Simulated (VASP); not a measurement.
Write the native input for VASP 6.6.1 that does the following.

```
Task                   : single point
Functional             : r2SCAN
Potentials or basis    : VASP PAW PBE potentials, release 64 (Hf_pv, Se, S)
Cutoff                 : 520 eV
k mesh                 : 9 × 9 × 6
Occupations            : gaussian, width 0.05 eV
Spin                   : no spin polarisation
Dipole correction      : no
Further INCAR settings : ALGO = Normal; EDIFF = 1e-07; NBANDS = 18
```

Crystal: HfSeS.

```
Hf Se S
1.0
     3.80638    0.00000    0.00000
    -1.90319    3.29642    0.00000
     0.00000    0.00000    5.94342
Hf Se S
1 1 1
Direct
  0.66667 0.33333 0.98812
  0.00000 0.00000 0.24248
  0.33333 0.66667 0.76939
```

The cell comes from a database or a generator and needn't be the stable form of this composition.

These files were run (other wordings do the same):

POSCAR

```
HfSeS
1.0
    3.8063780559      0.0000000000      0.0000000000
   -1.9031890279      3.2964200928      0.0000000000
    0.0000000000      0.0000000000      5.9434246329
Hf Se S
1 1 1
Direct
    0.6666666667      0.3333333333      0.9881210900
    0.0000000000      0.0000000000      0.2424842600
    0.3333333333      0.6666666667      0.7693946500
```

INCAR.step1

```
  PREC = Accurate
  ENCUT = 520
  ISMEAR = 0
  SIGMA = 0.05
  LREAL = F
  LASPH = T
  NELM = 100
  NBANDS = 18
  GGA = PE
  ALGO = Normal
  EDIFF = 1E-4
  LWAVE = T
  LCHARG = F
```

INCAR.step2

```
  PREC = Accurate
  ENCUT = 520
  EDIFF = 1E-7
  ISMEAR = 0
  SIGMA = 0.05
  LREAL = F
  LASPH = T
  NELM = 100
  ALGO = Normal
  ISIF = 2
  LWAVE = F
  LCHARG = F
  METAGGA = R2SCAN
  LMIXTAU = T
  NBANDS = 18
  ISTART = 1
```

KPOINTS

```
regular mesh
0
Gamma
  9 9 6
```

Potentials or basis: VASP PAW PBE potentials, release 64 (Hf_pv, Se, S).

The run is started by

```bash
$ cat potpaw_PBE.64/Hf_pv/POTCAR potpaw_PBE.64/Se/POTCAR potpaw_PBE.64/S/POTCAR > POTCAR
$ cp INCAR.step1 INCAR
$ mpirun -np 1 vasp_std > vasp.out
$ cp INCAR.step2 INCAR
$ mpirun -np 1 vasp_std > vasp.out
```

Results of the run:

```yaml
Pressure: -0.8 GPa
Largest_force: 0.417 eV/Å
Band_gap_on_the_k_mesh: 1.37 eV, indirect (least direct gap 1.83 eV)
```

Caveat: the PAW data sets were made with another functional, which shifts forces and pressure a little; spin-orbit coupling is left out, which moves the levels of the heavy elements; an odd mesh through Γ misses points on the zone boundary, where band edges often lie.

It took 3.5 min on 1 thread of Intel(R) Xeon(R) Platinum 8488C (Sapphire Rapids), on a shared host, peak memory 0.25 GiB.
